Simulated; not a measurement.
CrTe2:

```
Te Cr
1.0
     3.86326    0.00000    0.00000
    -1.93163    3.34568    0.00000
     0.00000    0.00000    6.19955
Te Cr
2 1
Direct
  0.66667 0.33333 0.74788
  0.33333 0.66667 0.25212
  0.00000 0.00000 0.50000
```

The cell is a database's computed one.

Base run:

| Item | Value |
| --- | --- |
| Program | unnamed code |
| Functional | PBEsol |
| Potentials or basis | built-in PAW |
| Cutoff | 420 eV (not typed: the program's choice for these potentials) |
| k mesh | 7 × 7 × 4 |
| Occupations | fermi-dirac, width 0.05 eV |
| Spin | collinear spin, ferromagnetic start |
| Starting moments | [0.0, 0.0, 1.5] μB |
| Fixed moment | 1.5 μB |

Its results: pressure -5.5 GPa; site moments Te -0.21; Cr +2.09 μB; largest force 0.241 eV/Å.

The run is repeated on the same cell with these changes: fixed moment from 1.5 μB to 0.8 μB; moments at the start from [0.0, 0.0, 1.5] to [0.0, 0.0, 0.8]. What comes out?

Pressure -7.3 GPa; site moments Te -0.13; Cr +1.19 μB; largest force 0.319 eV/Å.

Caveats: this functional lacks dispersion, which binds the layers, so the pressure and a relaxed spacing across them are unreliable; the total moment is fixed, so each spin has its own Fermi level; a cell with one magnetic atom can't hold antiferromagnetic order, which such compounds often take; the PAW data sets come from PBE, with cores solved anew for the run's functional, which leaves a small shift of forces and pressure; the thresholds are loose for stress.

Of two timed runs behind this (PBEsol single point; inputs of 3 atoms), the shorter took 6.3 s of wall time and the longer 7.6 s, on 2 threads of Arm Neoverse V2. Launch command: `dft run input.yaml --threads 2 --pin off --max-ram 5632MiB --backend cpu --events-out ev --progress --plain --runs-dir out`. The hosts were shared with other jobs. The program was a development build.
